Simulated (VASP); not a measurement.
A calculation with VASP 6.6.1 of TiGa (native input, structure from a POSCAR):

File INCAR:

```
SYSTEM = TiGa
PREC = Accurate
ENCUT = 500
EDIFF = 1E-7
ISMEAR = 0
SIGMA = 0.02
LREAL = .False.
LASPH = .True.
NELM = 80
ALGO = Fast
ISIF = 2
LWAVE = .False.
LCHARG = .False.
GGA = PS
NBANDS = 10
```

KPOINTS

```
Automatic mesh
0
Gamma
  9 9 7
  0 0 0
```

POSCAR

```
TiGa
1.0
    2.7959607906      0.0000000000      0.0000000000
    0.0000000000      2.7959607906      0.0000000000
    0.0000000000      0.0000000000      3.9528880200
Ga Ti
1 1
Direct
    0.0000000000      0.0000000000      0.0000000000
    0.5000000000      0.5000000000      0.5000000000
```

Potentials or basis: VASP PAW PBE potentials, release 64 (Ga, Ti).

Command:

```bash
$ cat potpaw_PBE.64/Ga/POTCAR potpaw_PBE.64/Ti/POTCAR > POTCAR
$ mpirun -np 1 vasp_std > vasp.out
```

The cell comes from a database or a generator and needn't be the stable form of this composition.

Task: Write the same calculation in another form: ASE script, structure from a POSCAR.

Result: As run:

Contents of run.py:

```python
from ase.calculators.vasp import Vasp
from ase.dft.bandgap import bandgap
from ase.io import read

atoms = read('POSCAR')
calc = Vasp(
    directory='calc',
    xc='pbesol',
    pp='PBE',
    setups='minimal',
    prec='Accurate',
    encut=500,
    ediff=1e-06,
    ismear=0,
    sigma=0.02,
    lreal=False,
    lasph=True,
    nelm=100,
    algo='Normal',
    isif=2,
    lwave=False,
    lcharg=False,
    kpts=[9, 9, 7],
    gamma=True,
    nbands=10,
)
atoms.calc = calc

print('energy (eV):', atoms.get_potential_energy())
print('free energy (eV):', atoms.get_potential_energy(force_consistent=True))
print('forces (eV/A):')
print(atoms.get_forces())
print('stress (eV/A^3, Voigt):', atoms.get_stress())
print('Fermi level (eV):', calc.get_fermi_level())
gap, top, bottom = bandgap(calc)
print('band gap (eV):', gap, 'from (spin, k, band)', top, 'to', bottom)
```

The input POSCAR:

```
TiGa
1.0
    2.7959607906      0.0000000000      0.0000000000
    0.0000000000      2.7959607906      0.0000000000
    0.0000000000      0.0000000000      3.9528880200
Ga Ti
1 1
Direct
    0.0000000000      0.0000000000      0.0000000000
    0.5000000000      0.5000000000      0.5000000000
```

Potentials or basis: VASP PAW PBE potentials, release 64 (Ga, Ti).

Run with:

```console
$ python run.py
```

Both were run:

|  | native input, structure from a POSCAR | ASE script, structure from a POSCAR |
| --- | --- | --- |
| Pressure | -2.7 GPa | -2.7 GPa |
| Band gap on the k mesh | none (metal or under the smearing width) | none (metal or under the smearing width) |

Keys that steer only the numerical path or the files written may differ.

Caveat: the PAW data sets were made with another functional, which shifts forces and pressure a little.

Of two timed runs behind this (PBEsol single point; inputs of 2 atoms), the shorter took 12 s of wall time and the longer 13 s, on one MPI rank of AMD EPYC 7R13 (Zen 3). The hosts were shared with other jobs.
